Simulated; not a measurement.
All numbers below come from DFT PBE, scalar-relativistic, plane waves, PAW.

Settings: cutoff 420 eV, Γ-centred mesh 8×8×8 on the computed 12-atom cell, Gaussian smearing of 0.10 eV; collinear spin from starting moments 0 0 0 0 0 1 0 0 0 0 0 0 μB.

Structure with the computed forces (eV/Å) in the last three columns:

```xyz
12
Lattice="2.5014 -4.3449 0.0000 2.5014 4.3449 0.0000 -1.6544 0.0000 4.6855" Properties=species:S:1:pos:R:3:forces:R:3 pbc="T T T" pressure_GPa=3.72
Li    2.5014    2.8678    0.0000    0.0000    0.0340    0.0000
Li    2.5014   -2.8678    0.0000    0.0000   -0.0340    0.0000
Li    1.6742    1.5834    2.3427    0.0000   -0.0210    0.0000
Li    1.6742   -1.5834    2.3427    0.0000    0.0210    0.0000
Li   -0.8272    0.0000    2.3427    0.0000    0.0000    0.0000
Os    2.5014    0.0000    0.0000    0.0000    0.0000    0.0000
O     0.0678    1.3534    3.5713    0.0540   -0.1020    0.0650
O     3.2807   -1.3534    1.1142   -0.0540    0.1020   -0.0650
O     3.2807    1.3534    1.1142   -0.0540   -0.1020   -0.0650
O     0.0678   -1.3534    3.5713    0.0540    0.1020    0.0650
O     2.3710    0.0000    3.6156    0.1980    0.0000   -0.1280
O     0.9774    0.0000    1.0698   -0.1980    0.0000    0.1280
```

Stress tensor (GPa, compression positive):

```
 4.40  0.00 -1.18
 0.00  3.35  0.00
-1.18  0.00  3.41
```

Spin-orbit coupling is left out, which matters for the bands of heavy elements.

Cost: 1 run of about 2 core-minutes, on Arm Neoverse V2 (shared hosts).